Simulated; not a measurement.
An input:

```yaml
crystal:
  lattice:
    - [2.2865984029, 0.0, 0.0]
    - [-1.1432992015, 1.9802523052, 0.0]
    - [0.0, 0.0, 3.5833]
  atoms:
    - { symbol: Be, position: [0.3333333333, 0.6666666667, 0.25] }
    - { symbol: Be, position: [0.6666666667, 0.3333333333, 0.75] }
hamiltonian:
  xc: revpbe
  pseudopotentials:
    kind: paw
    paw:
      Be: "pseudopotentials/Be.paw"
basis:
  ecutwfc: 420
  fft_grid_basis: typed
kpoints:
  mp_grid: { grid: [16, 16, 9], shift: [0, 0, 0] }
magnetization:
  spin_polarized: false
scf:
  occupations: { method: fermi_dirac, width: 0.1 }
relax:
  max_steps: 60
  f_tol: 0.01
  cell: {}
```

Output

```
Engine: dft, x86_64-unknown-linux-gnu
Pseudopotentials: kind: paw
Pseudopotential: Be, paw, valence charge 2, recommended cutoff 420 eV (normal) 
Functional definition: revPBE
  parameter kappa = 1.245
  parameter beta = 0.06672455060314922
  exchange = pbe_x(kappa = kappa, mu = beta*pi^2/3)
  correlation = pbe_c(beta = beta)
Crystal: 2 atoms, lattice volume = 16.225 Å³
Basis set: ecut = 420 eV, 311 PW (Γ), exchange–correlation on 32×32×48 points (8 copies of the dense FFT grid, shifted against one another)
Bands: 6, of which v1, the nominal top of the filled ones, is band 2 counted from 1 (1 counted from 0)
Symmetry: 24 space group operations
Space group: P63/mmc (ITA 194), of the structure as read, at distance tolerance 2.5e-5 Å
k-points: 150 of 2304
Non-local potential: Be, projectors of the file, l = 0: 2, l = 1: 2, l = 2: 1
PAW form: soft (Blöchl's): semilocal exchange-correlation on the pseudo side does not see the compensation charge
PAW frozen core: Be, regenerated for the run's functional, and the local potential with it (the file was generated under x = pbe(κ = 0.804, μ = 0.2195149727645171), c = pbe(β = 0.06672455060314922))
PAW one-centre angular grid: Be, 110 points (default); XC on 64 Gauss nodes
Initial density: superposition of atomic densities (neutral atoms: chi_scale 0, normalization atom), corrected by the library's trained network
Initial wavefunctions: pseudopotential atomic-orbital guess
Functional: x = revpbe(κ = 1.245, μ = 0.2195149727645171), c = pbe(β = 0.06672455060314922)
SCF iter   1: F=—  HF=-186.887088 eV  |F-HF|=—  |Δ(HF+E_count)|=         —  Δρ=1.90e-3  dr2=4.40e-4  ethr=1.77e-3  ⟨swp⟩=5.4  Hψ=7757  notcnv=0
SCF iter   2: F=—  HF=-186.887168 eV  |F-HF|=—  |Δ(HF+E_count)|=   8.02e-5  Δρ=1.18e-3  dr2=1.74e-4  ethr=1.10e-5  ⟨swp⟩=1.2  Hψ=2140  notcnv=0
SCF iter   3: F=—  HF=-186.887135 eV  |F-HF|=—  |Δ(HF+E_count)|=   3.30e-5  Δρ=2.99e-5  dr2=4.96e-8  ethr=4.34e-6  ⟨swp⟩=1.0  Hψ=902  notcnv=0
SCF iter   4: F=—  HF=-186.887252 eV  |F-HF|=—  |Δ(HF+E_count)|=   1.17e-4  Δρ=5.87e-6  dr2=3.86e-9  ethr=1.24e-9  ⟨swp⟩=2.0  Hψ=2858  notcnv=0
iter 5 did not close the SCF: its close was put off for the readings that it lacked (scf_convergence_deferred on its scf_iter line)
SCF iter   5: F=-186.887252 eV  HF=-186.887252 eV  |F-HF|=2.66e-11  |Δ(HF+E_count)|=  5.42e-10  Δρ=6.35e-7  dr2=2.36e-11  ethr=9.64e-11  ⟨swp⟩=1.0  Hψ=900  notcnv=0
SCF iter   6: F=-186.887252 eV  HF=-186.887252 eV  |F-HF|=5.68e-14  |Δ(HF+E_count)|=  2.57e-11  Δρ=5.39e-8  dr2=2.76e-13  ethr=1.00e-12  ⟨swp⟩=1.0  Hψ=2346  notcnv=0
SCF 1 converged in 6 iterations: F = -186.887252 eV  dr2 = 2.76e-13
relax step   1: F+E_penalty+E_count = -186.88725206 eV  Δ(F+E_penalty+E_count) = +0.000e0 eV  max|allowed force component| = 1.850e-17 eV/Å  Δτ_max = 0.0000 Å  P = -0.401 GPa  Ω = 16.225 Å³  (6 SCF iters, dr2 threshold 1.00e-7 eV, accepted)
Crystal: 2 atoms, lattice volume = 16.192 Å³
Initial density: handed on by an earlier stage of this run
Initial wavefunctions: those handed on with the density
iter 1 solved again at ethr=2.45e-8 eV; its pass at ethr=3.10e-3 eV (dr2=9.80e-7 eV) is discarded
SCF iter   1: F=—  HF=-186.887232 eV  |F-HF|=—  |Δ(HF+E_count)|=         —  Δρ=1.01e-4  dr2=9.78e-7  ethr=2.45e-8  ⟨swp⟩=2.4  Hψ=8620  notcnv=0
SCF iter   2: F=—  HF=-186.887350 eV  |F-HF|=—  |Δ(HF+E_count)|=   1.17e-4  Δρ=4.76e-5  dr2=2.12e-7  ethr=2.44e-8  ⟨swp⟩=1.5  Hψ=989  notcnv=0
SCF iter   3: F=-186.887349 eV  HF=-186.887349 eV  |F-HF|=2.33e-10  |Δ(HF+E_count)|=   5.09e-8  Δρ=2.51e-6  dr2=4.69e-10  ethr=5.00e-9  ⟨swp⟩=3.0  Hψ=1955  notcnv=0
SCF 2 converged in 3 iterations: F = -186.887349 eV  dr2 = 4.69e-10
relax step   2: F+E_penalty+E_count = -186.88734949 eV  Δ(F+E_penalty+E_count) = -9.743e-5 eV  max|allowed force component| = 9.252e-17 eV/Å  Δτ_max = 0.0000 Å  P = -0.172 GPa  Ω = 16.192 Å³  energy of the carried Pulay correction = +1.030e-5 eV  (3 SCF iters, dr2 threshold 2.00e-7 eV, accepted)
Crystal: 2 atoms, lattice volume = 16.168 Å³
iter 1 solved again at ethr=2.69e-9 eV; its pass at ethr=3.10e-3 eV (dr2=1.07e-7 eV) is discarded
SCF iter   1: F=—  HF=-186.887254 eV  |F-HF|=—  |Δ(HF+E_count)|=         —  Δρ=3.63e-5  dr2=1.07e-7  ethr=2.69e-9  ⟨swp⟩=2.2  Hψ=8526  notcnv=0
SCF iter   2: F=—  HF=-186.887369 eV  |F-HF|=—  |Δ(HF+E_count)|=   1.15e-4  Δρ=1.80e-5  dr2=2.43e-8  ethr=1.91e-9  ⟨swp⟩=2.0  Hψ=2846  notcnv=0
SCF iter   3: F=-186.887369 eV  HF=-186.887369 eV  |F-HF|=8.86e-11  |Δ(HF+E_count)|=   3.36e-8  Δρ=1.48e-6  dr2=1.75e-10  ethr=6.07e-10  ⟨swp⟩=1.7  Hψ=2692  notcnv=0
SCF 3 converged in 3 iterations: F = -186.887369 eV  dr2 = 1.75e-10
relax step   3: F+E_penalty+E_count = -186.88736941 eV  Δ(F+E_penalty+E_count) = -1.991e-5 eV  max|allowed force component| = 2.776e-16 eV/Å  Δτ_max = 0.0000 Å  P = +0.001 GPa  Ω = 16.168 Å³  energy of the carried Pulay correction = +1.762e-5 eV  (3 SCF iters, dr2 threshold 7.66e-8 eV, accepted)
Initial wavefunctions: pseudopotential atomic-orbital guess (no wavefunctions were taken with the density)
iter 1 solved again at ethr=9.79e-10 eV; its pass at ethr=3.10e-3 eV (dr2=3.92e-8 eV) is discarded
SCF iter   1: F=—  HF=-186.887236 eV  |F-HF|=—  |Δ(HF+E_count)|=         —  Δρ=5.60e-6  dr2=1.84e-9  ethr=9.79e-10  ⟨swp⟩=3.0  Hψ=10517  notcnv=0
SCF iter   2: F=—  HF=-186.887352 eV  |F-HF|=—  |Δ(HF+E_count)|=   1.16e-4  Δρ=2.01e-6  dr2=1.07e-10  ethr=4.59e-11  ⟨swp⟩=2.3  Hψ=1267  notcnv=0
SCF iter   3: F=—  HF=-186.887352 eV  |F-HF|=—  |Δ(HF+E_count)|=  3.37e-10  Δρ=1.18e-6  dr2=3.59e-11  ethr=1.00e-12  ⟨swp⟩=4.4  Hψ=2334  notcnv=0
SCF iter   4: F=-186.887352 eV  HF=-186.887352 eV  |F-HF|=0.00e0  |Δ(HF+E_count)|=  1.77e-10  Δρ=1.96e-8  dr2=3.52e-14  ethr=1.00e-12  ⟨swp⟩=4.5  Hψ=2357  notcnv=0
SCF 4 converged in 4 iterations: F = -186.887352 eV  dr2 = 3.52e-14
relax step   4: F+E_penalty+E_count = -186.88735178 eV  Δ(F+E_penalty+E_count) = +1.762e-5 eV  max|allowed force component| = 9.252e-17 eV/Å  Δτ_max = 0.0000 Å  P = -0.000 GPa  Ω = 16.168 Å³  stress off target by 1.08e-3 GPa  SCF on the basis re-selected at this cell (its energy is not comparable with the rows above)  (4 SCF iters)
basis re-selected at this cell: Δ(F+E_penalty+E_count) = +1.762e-5 eV, ΔP = -0.001 GPa vs the last step (what re-selecting the basis moved, of the pressure what is left beyond the Pulay correction that the steps carried, after the strain that the cell walked since its last selection, with what the two solves' SCF thresholds leave and, on support functions, any second-order correction that the steps lacked; it is no measure of the basis error at this ecutwfc). This SCF's stress stands 1.08e-3 GPa from its target on what of the cell is left free (relax.cell.stress_tol is 5.00e-2 GPa) and its largest allowed force component is 9.25e-17 eV/Å (relax.f_tol is 1.00e-2 eV/Å): within both
SCF converged after 4 iterations
Free energy (F): -186.887352 eV
Harris-Foulkes:  -186.887352 eV  (|F-HF|=0.00e0)
Internal energy: -186.884257 eV  (E = F + TS)
E sigma→0 (E₀):  -186.885804 eV
Entropy (-TS):   -0.003095 eV (-1.547 meV/atom)
Fermi energy:    7.980889 eV
--- Per-component energies (eV) ---
  E_band       = 12.000699
  E_kinetic    = 41.352139
  E_local      = 5.868037  (includes V_loc(G=0)·N_el)
  E_nonlocal   = 8.522853
  E_hartree    = 0.083959
  E_xc         = -39.426632
  E_vxc        = -41.340050  (∫ρ·V_xc dr)
  E_paw        = -120.403452  (= ΣΔE_a)
  E_vpaw       = -2.570197  (= ΣTr[D̂ρ^β])
  E_aug_tail   = -0.000001  (compensation charges beyond the density's cutoff)
  E_ewald      = -82.869314
  E_core_change = -0.011845  (= ΣΔE_core)
  E_smearing   = -0.003095  (= −TS)
  E_closure    = 0.000000  (closes the sum)
  Σ components = -186.887352   (vs F -186.887352, Δ=0.00e0)
--- Forces (eV/Å), atoms counted from 1 ---
  atom   1  Be     0.00000000     0.00000000     0.00000000
  atom   2  Be    -0.00000000    -0.00000000     0.00000000
  max |Σ_I F_I| component: 3.70e-17 eV/Å
--- Stress (GPa, compression-positive) ---
        0.000084       0.000000       0.000000
       -0.000000       0.000084       0.000000
        0.000000       0.000000      -0.001083
  P = ⅓ Tr σ = -0.0003 GPa (-0.003 kbar)
--- Relaxed structure (3 steps of the walk, 3 accepted, 1 SCFs on fresh bases) ---
  F+E_penalty+E_count = -186.88735178 eV   max|allowed force component| = 9.252e-17 eV/Å   (the final SCF, on the basis selected at the relaxed cell)
  cell:  # Å, volume = 16.1680 Å³
    - [2.2826652389642392, 2.8817960181875935e-11, 0.0]
    - [-1.1413326195070768, 1.9768460852642986, 0.0]
    - [0.0, 0.0, 3.5829428831406616]
  atoms:
    - { symbol: Be, position: [0.33333333333333337, 0.6666666666666667, 0.25] }
    - { symbol: Be, position: [0.6666666666666667, 0.3333333333333333, 0.7500000000000001] }
```

The revPBE relaxation behind this (2 atoms in its input) took 6.7 s of wall time on one thread (processor not recorded). The program was a development build.
